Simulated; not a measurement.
## NbRh: computed DOS

```xyz
2
Lattice="2.8420 0.0000 0.0000 0.0000 2.8420 0.0000 0.0000 0.0000 3.8090" Properties=species:S:1:pos:R:3 pbc="T T T"
Nb    0.0000    0.0000    0.0000
Rh    1.4210    1.4210    1.9045
```

The geometry is COD entry 2310202, unchecked; take it as a test cell.

Method: DFT, PBE, all-electron LAPW, scalar-relativistic.

Numerical set-up: a Γ-centred 14×14×11 k mesh, Fermi–Dirac smearing of 0.05 eV, basis error target 1 meV/atom, no spin polarisation.

States per eV and cell, averaged over 0.6 eV, from -5.8 to 3.0 eV, with energies (bin centres) from the Fermi level; empty bins are left out. The partial columns, the largest 5 alone, are projections on Löwdin-orthogonalised atomic shells (those that the program's projection atoms carry: the occupied ones and, for some elements, an empty d or f shell; other empty shells have no column), summed over atoms of an element. Weights on diffuse s and p shells depend on that basis and aren't pure angular character.

| E (eV) | total | Rh 4d | Nb 4d | Rh 5s | Nb 5s | Nb 4p |
| --- | --- | --- | --- | --- | --- | --- |
| -5.6 | 0.29 | 0.03 | 0.04 | 0.10 | 0.10 | 0.00 |
| -5.0 | 1.70 | 0.73 | 0.50 | 0.24 | 0.18 | 0.01 |
| -4.4 | 3.73 | 2.13 | 1.08 | 0.21 | 0.25 | 0.02 |
| -3.8 | 2.82 | 1.88 | 0.75 | 0.07 | 0.08 | 0.02 |
| -3.2 | 2.53 | 1.83 | 0.56 | 0.06 | 0.03 | 0.02 |
| -2.6 | 2.89 | 2.11 | 0.59 | 0.10 | 0.05 | 0.02 |
| -2.0 | 3.05 | 2.27 | 0.58 | 0.11 | 0.05 | 0.01 |
| -1.4 | 2.01 | 1.18 | 0.60 | 0.08 | 0.09 | 0.01 |
| -0.8 | 2.53 | 0.99 | 1.29 | 0.05 | 0.12 | 0.01 |
| -0.2 | 1.82 | 0.53 | 1.08 | 0.04 | 0.10 | 0.01 |
| 0.4 | 1.52 | 0.41 | 0.95 | 0.02 | 0.07 | 0.01 |
| 1.0 | 1.23 | 0.49 | 0.67 | 0.01 | 0.02 | 0.00 |
| 1.6 | 2.59 | 0.67 | 1.70 | 0.05 | 0.09 | 0.01 |
| 2.2 | 1.49 | 0.26 | 1.07 | 0.06 | 0.05 | 0.00 |
| 2.8 | 1.66 | 0.23 | 1.21 | 0.12 | 0.05 | 0.00 |

(1) Which of the resolved shells contributes most within 0.3 eV of the Fermi level?

(2) Where is the centre of the filled Rh 4d states between -14 eV and the top of the filled states?

## Answers

(1) Nb 4d, with 61 % of all states there; Rh 4d follows with 27 %.

(2) -2.84 eV from the Fermi level.

The run behind this (2 atoms in its input) took 81 s of wall time on one thread of Arm Neoverse V1, with a peak memory of 0.77 GiB. Command: `dft run input.yaml --threads 1 --pin off --max-ram 2048MiB --backend cpu --events-out ev --progress --plain --runs-dir out`. The host was shared, so the time is rough. The program was a development build.
